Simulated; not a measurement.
# MgSe: the change of pressure with volume scale

Results calculated with an electronic-structure code, not measured. Periodic Kohn-Sham DFT of a crystal at fixed atoms, scaled to volume_scale times the given cell; pressure positive in compression, energy less spherical unpolarised free atoms, largest_vzz the field gradient of largest size among the nuclei.

The cell before it is scaled or strained (space group P6_3mc, No. 186):
```
MgSe
1.0
      4.2215     0.0000     0.0000
     -2.1107     3.6559     0.0000
      0.0000     0.0000     6.8167
Mg Se
2 2
Direct
  0.66667 0.33333 0.49831
  0.33333 0.66667 0.99831
  0.66667 0.33333 0.87669
  0.33333 0.66667 0.37669
```

Settings of every row: method frozen-core PAW; functional PBEsol; relativity scalar; k mesh 7x7x4; filling fermi-dirac; smearing width 0.01 eV; wave cutoff 420 eV; paw set soft_2.

Atom start moment: 0 on all atoms.

Limits: PAW files made with PBE; the cell comes from a prototype or a list of computed structures and needn't be the stable phase.

```csv
row,volume scale,V (Å³/atom),pressure (GPa),largest V_zz (1e21 V/m^2)
1,0.94,24.723,?,?
2,0.96,25.249,1.809,0.076
3,0.98,25.775,0.725,0.074
4,0.99,26.038,0.223,-0.071
5,1,26.301,-0.254,-0.084
6,1.01,26.564,-0.707,-0.085
7,1.02,26.827,-1.137,-0.091
8,1.04,27.353,-1.935,-0.107
9,1.06,27.879,-2.656,-0.115
```

Question: what pressure should row 1 give?

Worked fit of pressure. Take u = (V_r/V)^(2/3) − 1 with V_r = 26.432 Å³ an atom, which is twice the finite (Eulerian) strain; such expansions in the strain, on which the Birch-Murnaghan equation of state is built, carry the rest volume and the bulk modulus. The shown rows have u = 0.031, 0.01692, 0.01006, 0.00332, -0.00332, -0.00984, -0.02258, -0.03491. Least squares give pressure = −0.4822 + 68.285 × u + 177.23 × u² + 139 × u³ GPa; a parabola predicts inner rows, each left out in turn, worse (root mean square 0.0013 against 0.00044 GPa). All shown rows lie on it to the printed digit. The pressure vanishes at u = 0.0069, or V = 26.16 Å³ an atom, and there the bulk modulus at fixed shape and fractions is B = −V dP/dV = (2/3)(1 + u) dP/du = 47.5 GPa. Letting shape and atoms relax would as a rule lower it, by much in layered, chain or molecular crystals. The withheld row has u = 0.04557, so the fit gives −0.4822 + 68.285 × (0.04557) + 177.23 × (0.04557)² + 139 × (0.04557)³ = 3.011 GPa.

The calculation gave 3.011 GPa. The fit meets it to the printed digit. This row lies beyond the range of the fit.

The other values of row 1: largest V_zz 0.079 1e21 V/m^2.

Cost: 8 timed runs behind this (inputs of 4 atoms) took 7.3 to 58 s of wall time each (median 10 s), on one thread of Arm Neoverse V1. Launch command: `dft run input.yaml --threads 1 --pin off --max-ram 6144MiB --backend cpu --events-out ev --progress --plain --runs-dir out`. The hosts were shared, so the times are rough. The program was a development build.
